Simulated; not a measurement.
# Trial structures of Te3Pt2: starts and ends

All numbers below come from DFT PBE, scalar-relativistic, plane waves, PAW. All cells share a 420 eV cutoff and Γ-centred k meshes spaced at most about 0.3 Å⁻¹ (about 0.25 or finer for metals, 2π included). No spin polarisation in the final relaxations.

Each guess was relaxed in cell and atoms at zero pressure, within the symmetry of its start. All energies are static (0 K, no zero-point motion). Coordination counts Te atoms around Pt (those within 1.25 times the shortest such distance or 1.15 times the sum of covalent radii; a slash parts the counts of unlike sites).

```tsv
guess	made from	start group	V start (Å³/atom)	end group	V end (Å³/atom)	coordination at the end	gap on mesh (eV)	E over the lowest end (meV/atom)
1	random cell	I4/mmm	32.0	I4/mmm	24.0	Pt 5	0	465
2	random cell	Cmmm	29.8	Cmmm	28.0	Pt 2	0	613
3	random cell	R3	30.6	?	?	?	?	?
4	a cell as deposited in COD	R-3m	23.5	R-3m	25.0	Pt 3/6	0	0
```

Guess 3 as it starts:

```
Te Pt
1.0
     3.19421    1.84418    4.33066
    -3.19421    1.84418    4.33066
     0.00000   -3.68836    4.33066
Te Pt
3 2
Direct
  0.63946 0.79597 0.23084
  0.23084 0.63946 0.79597
  0.79597 0.23084 0.63946
  0.71252 0.71252 0.71252
  0.12443 0.12443 0.12443
```

Q: Predict the end of this guess and its energy over the lowest end.

A: It ends in space group R32 (No. 155), with a = 6.763 Å, c = 9.931 Å, 26.2 Å³/atom and no gap. It lies 273 meV/atom over the lowest end, above guess 4 and below guess 1. Counting Te atoms around Pt, this end has Pt 6 and the lowest (guess 4) has Pt 3/6.

```
Te Pt
1.0
     3.38167    1.95241    3.31032
    -3.38167    1.95241    3.31032
     0.00000   -3.90481    3.31032
Te Pt
3 2
Cartesian
  -1.0066 -1.7435 4.9655
  2.0132 0.0000 4.9655
  -1.0066 1.7435 4.9655
  0.0000 0.0000 2.9972
  0.0000 0.0000 6.9337
```

Energies over the elements count from the elements' standard structures at the same level, with no fitted energy shifts.

Q: Is the lowest end bound against the elements?

A: Yes: its formation energy is −0.38 eV/atom. It lies below the elements, which doesn't yet make it stable against other compounds or structures.

No dispersion correction is applied, so the spacing and binding between layers, chains or molecules are poorly described (R-3m), and this can change margins and order among such cells. Spin–orbit coupling, which can matter for Pt and Te, is left out. The reference form of Te is held partly by dispersion forces, which this level lacks. Cells relaxed within their symmetry can be saddle points. Some types were kept out of the candidates beforehand, so the set may lack a known form.

Among the three random starts, the energy falls as Pt gathers more Te neighbours, from Pt 2 through Pt 5 to Pt 6. The lowest end breaks this rule: the Te count can't be the whole story, since it keeps some Pt at only three Te neighbours. Density doesn't set the order either, as the most compact end, guess 1, lies well above the lowest.

The mixed coordination fits the known layered structure of this telluride, in which PtTe2-like slabs with octahedral Pt alternate with Te-poorer slabs where Pt–Pt bonds make up for missing Te neighbours. In the R32 end all Pt sites are equivalent and too far apart for such bonds. With Te counted as telluride, each Pt would be formally trivalent, with an odd d electron in Pt–Te antibonding states. This probably explains much of its 273 meV/atom penalty: dividing Pt between two environments suits this composition better than a uniform network of nearly trigonal-prismatic Pt.

Time and hardware: 4 of the runs behind this (PBE cell relaxation; inputs of 5 to 10 atoms) took 4.4 to 26 min of wall time each, on 1 to 4 threads of Intel Xeon at 2.5 GHz (Skylake/Cascade Lake). Launch command of the longest: `dft run input.yaml --threads 4 --pin off --max-ram 8192MiB --backend cpu --events-out ev --progress --plain --runs-dir out`. The hosts were shared with other jobs. The program was a development build.
